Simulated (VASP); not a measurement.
Input of a VASP 6.6.1 run:

Contents of POSCAR:

```
HgS
1.0
    0.0000000000      2.9258500000      2.9258500000
    2.9258500000      0.0000000000      2.9258500000
    2.9258500000      2.9258500000      0.0000000000
Hg S
1 1
Direct
    0.0000000000      0.0000000000      0.0000000000
    0.7500000000      0.7500000000      0.7500000000
```

The input INCAR.step1:

```
SYSTEM = HgS
PREC = Accurate
ENCUT = 600
EDIFF = 1E-8
ISMEAR = -1
SIGMA = 0.05
LREAL = .False.
LASPH = .True.
NELM = 80
ALGO = Normal
ISIF = 3
LWAVE = .False.
LCHARG = .False.
GGA = PS
IBRION = 2
NSW = 40
EDIFFG = -0.002
```

Contents of INCAR.step2:

```
SYSTEM = HgS
PREC = Accurate
ENCUT = 600
EDIFF = 1E-8
ISMEAR = -1
SIGMA = 0.05
LREAL = .False.
LASPH = .True.
NELM = 80
ALGO = Normal
ISIF = 2
LWAVE = .False.
LCHARG = .False.
GGA = PS
IBRION = 8
NSW = 1
```

File KPOINTS:

```
Automatic mesh
0
Gamma
  6 6 6
  0 0 0
```

Potentials or basis: VASP PAW PBE potentials, release 64 (Hg, S).

Run with:

```bash
$ cat potpaw_PBE.64/Hg/POTCAR potpaw_PBE.64/S/POTCAR > POTCAR
$ cp INCAR.step1 INCAR
$ mpirun -np 1 vasp_std > vasp.out
$ cp CONTCAR POSCAR
$ cp INCAR.step2 INCAR
$ mpirun -np 1 vasp_std > vasp.out
```

(1) Predict the highest phonon frequency at Γ, LO-TO splitting left out.

(2) Estimate the space group after relaxing (to 0.05 Å).

(3) Estimate the relaxed volume.

Results:

(1) 171 cm⁻¹.

(2) F-43m (No. 216).

(3) 25.55 Å³/atom.

Caveat: the PAW data sets were made with another functional, which shifts forces and pressure a little.

The PBEsol phonon run behind this took 3.4 min on one MPI rank of AMD EPYC 7R43 (Zen 3). The host was shared with other jobs.
